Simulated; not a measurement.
# ThIr3B2 (ThB2Ir3-type): a single-point run

Wanted: a converged single-point run for ThIr3B2 (ThB2Ir3-type), and a check of what comes out. The structure is shown as the input types it.

Program: an electronic-structure code. Level of theory: DFT PBE, scalar-relativistic, plane waves, PAW. These are calculated values, not measurements.

14 further runs of the same task are left out: 14 set aside as unsound or not needed.

### Step 1. The starting structure

Symmetry: P6/mmm, No. 191, hexagonal system. Conventional cell: a = 5.454 Å, b = 5.454 Å, c = 3.224 Å, α = 90.00°, β = 90.00°, γ = 120.00°. Around Th (site symmetry 6/mmm) lie 6 B at 3.15 Å and 12 Ir at 3.17 Å and 2 Th at 3.22 Å. B (site symmetry -6m2) is surrounded by 6 Ir at 2.25 Å and 3 Th at 3.15 Å. Around Ir (site symmetry mmm) lie 4 B at 2.25 Å.

As a file:

```
Th B Ir
1.0
     5.45407    0.00000    0.00000
    -2.72704    4.72337    0.00000
     0.00000    0.00000    3.22400
Th B Ir
1 2 3
Cartesian
  0.0000 0.0000 0.0000
  0.0000 3.1489 0.0000
  2.7270 1.5745 0.0000
  2.7270 0.0000 1.6120
  1.3635 2.3617 1.6120
  -1.3635 2.3617 1.6120
```

### Step 2. Running it

File input.yaml:

```yaml
crystal:
  lattice:
    - [5.454072645103, 7.894089995426e-11, 0.0]
    - [-2.72703632262, 4.723365464706, 0.0]
    - [0.0, 0.0, 3.223995005002]
  atoms:
    - { symbol: Th, position: [1.606833040824e-35, 5.815425044025e-35, 0.0] }
    - { symbol: B, position: [0.3333333333333, 0.6666666666667, 0.0] }
    - { symbol: B, position: [0.6666666666667, 0.3333333333333, 0.0] }
    - { symbol: Ir, position: [0.5, 1.615587133893e-27, 0.5] }
    - { symbol: Ir, position: [0.5, 0.5, 0.5] }
    - { symbol: Ir, position: [0.0, 0.5, 0.5] }
basis:
  ecutwfc: 420
  ecutrho_ratio: 2
kpoints:
  mp_grid: { grid: [6, 6, 8] }
hamiltonian:
  xc: pbe
scf:
  occupations: { method: gaussian, width: 0.05 }
  max_iter: 80
output:
  forces: true
  stress: true
```

Started as:

```
> dft run input.yaml --threads 8 --pin off --max-ram 12288MiB --backend cpu --events-out ev --progress --plain --runs-dir out
```

Log:

```text
Warning: basis.ecutrho_ratio = 2 (ecutrho = 840 eV) is below the records' recommended 1680 eV
settings of this run that can trade accuracy for cost: basis.ecutrho_ratio < 4. Do not mix this run's numbers with those of runs without the same settings; the input reference describes each key
Warning: RAYON_NUM_THREADS=8 ignored (pool sized by the plan → 8); use --threads N
Engine: dft, aarch64-unknown-linux-gnu
Pseudopotentials: kind: paw
Pseudopotential: Th, paw, valence charge 12, recommended cutoff 420 eV (normal), Th.paw
Pseudopotential: B, paw, valence charge 3, recommended cutoff 420 eV (normal), B.paw
Pseudopotential: Ir, paw, valence charge 17, recommended cutoff 420 eV (normal), Ir.paw
Functional definition: PBE
  parameter kappa = 0.804
  parameter beta = 0.06672455060314922
  exchange = pbe_x(kappa = kappa, mu = beta*pi^2/3)
  correlation = pbe_c(beta = beta)
Crystal: 6 atoms, lattice volume = 83.055 Å³
Basis set: ecut = 420 eV, 1601 PW (Γ), exchange–correlation on 64×64×36 points (8 copies of the dense FFT grid, shifted against one another)
Bands: 41, of which v1, the nominal top of the filled ones, is band 35 counted from 1 (34 counted from 0)
Symmetry: 24 space group operations
Space group: P6/mmm (ITA 191), of the structure as read, at distance tolerance 4.4e-5 Å
k-points: 35 of 288
Non-local potential: Th, projectors of the file, l = 0: 3, l = 1: 2, l = 2: 2, l = 3: 3
Non-local potential: B, projectors of the file, l = 0: 2, l = 1: 2, l = 2: 1
Non-local potential: Ir, projectors of the file, l = 0: 3, l = 1: 2, l = 2: 2, l = 3: 1
PAW form: soft (Blöchl's): semilocal exchange-correlation on the pseudo side does not see the compensation charge
PAW one-centre angular grid: Th, 590 points (default); XC on 64 Gauss nodes
PAW one-centre angular grid: B, 110 points (default); XC on 64 Gauss nodes
PAW one-centre angular grid: Ir, 590 points (default); XC on 64 Gauss nodes
Initial density: superposition of atomic densities (neutral atoms: chi_scale 0, normalization atom), corrected by the library's trained network
Initial wavefunctions: pseudopotential atomic-orbital guess
Functional: x = pbe(κ = 0.804, μ = 0.2195149727645171), c = pbe(β = 0.06672455060314922)
SCF iter   1: F=—  HF=-49355.564754 eV  |F-HF|=—  |Δ(HF+E_count)|=         —  Δρ=3.43e-3  dr2=3.89e-3  ethr=1.77e-3  ⟨swp⟩=5.0  Hψ=4953  notcnv=0
preconditioner: auto → Kerker (q_TF=auto, 2.645 Å⁻¹)  [metal: Δε(μ)=0.036 eV  Ē_g=7.933 eV  σ=0.050 eV  W_gap=0.36  n_scr=26 (ndim 8)  ℏωp=26.7 eV  f_vac=0.000  D(μ)=3.23/eV (n_scr^D=26)]
SCF iter   2: F=—  HF=-49355.566943 eV  |F-HF|=—  |Δ(HF+E_count)|=   2.19e-3  Δρ=1.93e-3  dr2=1.42e-3  ethr=5.63e-6  ⟨swp⟩=2.2  Hψ=2539  notcnv=0  defer=1
SCF iter   3: F=—  HF=-49355.567457 eV  |F-HF|=—  |Δ(HF+E_count)|=   5.14e-4  Δρ=2.79e-4  dr2=6.78e-5  ethr=2.06e-6  ⟨swp⟩=2.0  Hψ=2090  notcnv=0  defer=1
SCF iter   4: F=—  HF=-49355.567428 eV  |F-HF|=—  |Δ(HF+E_count)|=   2.84e-5  Δρ=9.23e-5  dr2=6.73e-6  ethr=9.83e-8  ⟨swp⟩=2.5  Hψ=2096  notcnv=0  defer=1
SCF iter   5: F=—  HF=-49355.567427 eV  |F-HF|=—  |Δ(HF+E_count)|=   1.16e-6  Δρ=2.28e-5  dr2=5.59e-7  ethr=9.75e-9  ⟨swp⟩=2.0  Hψ=2085  notcnv=0  defer=1
SCF iter   6: F=-49355.567427 eV  HF=-49355.567427 eV  |F-HF|=3.20e-9  |Δ(HF+E_count)|=   5.04e-8  Δρ=3.54e-6  dr2=9.83e-9  ethr=1.45e-10  ⟨swp⟩=4.7  Hψ=4909  notcnv=0
SCF 1 converged in 6 iterations: F = -49355.567427 eV  dr2 = 9.83e-9
SCF converged after 6 iterations
Free energy (F): -49355.567427 eV
Harris-Foulkes:  -49355.567427 eV  (|F-HF|=3.20e-9)
Internal energy: -49355.563310 eV  (E = F + TS)
E sigma→0 (E₀):  -49355.565369 eV
Entropy (-TS):   -0.004117 eV (-0.686 meV/atom)
Fermi energy:    21.202627 eV
--- Per-component energies (eV) ---
  E_band       = -328.509933
  E_kinetic    = 2196.807481
  E_local      = -4788.896409  (includes V_loc(G=0)·N_el)
  E_nonlocal   = 399.793453
  E_hartree    = 1885.744411
  E_xc         = -1260.602502
  E_vxc        = -1159.017200  (∫ρ·V_xc dr)
  E_paw        = -39876.884438  (= ΣΔE_a)
  E_vpaw       = -748.695895  (= ΣTr[D̂ρ^β])
  E_aug_tail   = 0.006952  (compensation charges beyond the density's cutoff)
  E_ewald      = -7911.532257
  E_smearing   = -0.004117  (= −TS)
  E_closure    = -0.000000  (closes the sum)
  Σ components = -49355.567427   (vs F -49355.567427, Δ=0.00e0)
--- Forces (eV/Å), atoms counted from 1 ---
  atom   1  Th    -0.00000000     0.00000000     0.00000000
  atom   2  B      0.00000000     0.00000000    -0.00000000
  atom   3  B     -0.00000000    -0.00000000     0.00000000
  atom   4  Ir    -0.00000000     0.00000000     0.00000000
  atom   5  Ir    -0.00000000    -0.00000000     0.00000000
  atom   6  Ir     0.00000000    -0.00000000     0.00000000
  max |Σ_I F_I| component: 3.70e-17 eV/Å
--- Stress (GPa, compression-positive) ---
        4.477320       0.000000      -0.000000
        0.000000       4.477320      -0.000000
        0.000000      -0.000000       4.477883
  P = ⅓ Tr σ = 4.4775 GPa (44.775 kbar)
settings of this run that can trade accuracy for cost: basis.ecutrho_ratio < 4. Do not mix this run's numbers with those of runs without the same settings; the input reference describes each key
```

Wall time 1.4 s (8 threads of Arm Neoverse V1, shared host); peak memory 0.61 GiB.

### Step 3. Can this be trusted?

The program finished normally, with warnings (cutoff below recommended). Its log warns: «basis.ecutrho_ratio = 2 (ecutrho = 840 eV) is below the records' recommended 1680 eV»

In the input, basis.ecutrho_ratio is 2. What could go wrong: density grid too coarse. The run converged, but that does not make its result sound.

Run again and compare: set basis.ecutrho_ratio to 4.

### Step 4. A check with that setting changed

Other changes include crystal.lattice, scf.max_iter, output requests.

File input.yaml:

```yaml
crystal:
  lattice:
    - [5.4489998947, 0.0, 0.0]
    - [-2.7244999475, 4.7189723341, 0.0]
    - [0.0, 0.0, 3.2300005601]
  atoms:
    - { symbol: Th, position: [0.0, 0.0, 0.0] }
    - { symbol: B, position: [0.3333333333, 0.6666666667, 0.0] }
    - { symbol: B, position: [0.6666666667, 0.3333333333, 0.0] }
    - { symbol: Ir, position: [0.5, 0.0, 0.5] }
    - { symbol: Ir, position: [0.5, 0.5, 0.5] }
    - { symbol: Ir, position: [0.0, 0.5, 0.5] }
basis:
  ecutwfc: 420
  ecutrho_ratio: 4
kpoints:
  mp_grid: { grid: [6, 6, 8] }
hamiltonian:
  xc: pbe
scf:
  occupations: { method: gaussian, width: 0.05 }
output:
  forces: true
  stress: true
  eigenvalues: true
```

Started as:

```
> dft run input.yaml --threads 8 --pin off --max-ram 12288MiB --backend cpu --events-out ev --progress --plain --runs-dir out
```

Excerpt of the output:

```text
[...]
Basis set: ecut = 420 eV, 1625 PW (Γ), exchange–correlation on 80×80×48 points (8 copies of the dense FFT grid, shifted against one another)
[...]
k-points: 35 of 288
[...]
SCF iter   1: F=—  HF=-49355.563877 eV  |F-HF|=—  |Δ(HF+E_count)|=         —  Δρ=3.50e-3  dr2=4.02e-3  ethr=1.77e-3  ⟨swp⟩=4.7  Hψ=5060  notcnv=0  defer=1
preconditioner: auto → Kerker (q_TF=auto, 2.645 Å⁻¹)  [metal: Δε(μ)=0.027 eV  Ē_g=8.089 eV  σ=0.050 eV  W_gap=0.29  n_scr=26 (ndim 8)  ℏωp=26.7 eV  f_vac=0.000  D(μ)=3.37/eV (n_scr^D=32)]
SCF iter   2: F=—  HF=-49355.566211 eV  |F-HF|=—  |Δ(HF+E_count)|=   2.33e-3  Δρ=1.97e-3  dr2=1.45e-3  ethr=5.82e-6  ⟨swp⟩=2.2  Hψ=2572  notcnv=0  defer=2
[...]
SCF iter   5: F=—  HF=-49355.566791 eV  |F-HF|=—  |Δ(HF+E_count)|=   7.93e-7  Δρ=2.16e-5  dr2=4.66e-7  ethr=7.72e-9  ⟨swp⟩=2.1  Hψ=2107  notcnv=0  defer=2
SCF iter   6: F=-49355.566791 eV  HF=-49355.566791 eV  |F-HF|=3.39e-9  |Δ(HF+E_count)|=   4.51e-8  Δρ=3.37e-6  dr2=9.02e-9  ethr=1.45e-10  ⟨swp⟩=8.9  Hψ=5799  notcnv=0
[...]
SCF converged after 6 iterations
Free energy (F): -49355.566791 eV
[...]
E sigma→0 (E₀):  -49355.564638 eV
[...]
Fermi energy:    21.208038 eV
[...]
  P = ⅓ Tr σ = 4.5251 GPa (45.251 kbar)
[...]
```

Run time: 1.1 s. Hardware: 8 threads of Arm Neoverse V1, shared host; peak memory 0.55 GiB.

```tsv
run	ending	energy change	pressure (GPa)	gap (eV)	force (eV/Å)	cycles	time
first try	converged	-0.1 meV/atom (other cell)	4.5	0.00	0.00	6	1.4 s
second try	converged	0	4.5	0.00	0.00	6	1.1 s
```

### Step 5. What came out

| quantity | value |
| --- | --- |
| first try | converged, 6 SCF cycles |
| setting under test | ecutrho_ratio 2 |
| second try | converged, 6 SCF cycles |
| energy (zero set by the potentials) | -49355.5668 eV |
| pressure | 4.53 GPa |
| gap on the mesh | none (metal on this mesh) |
| largest force | 0.000 eV/Å |

What this shows: Both runs end at the same energy: the doubtful setting did not spoil the result here. The reference leaves spin out although Ir can carry a moment, so its state need not be the lowest.
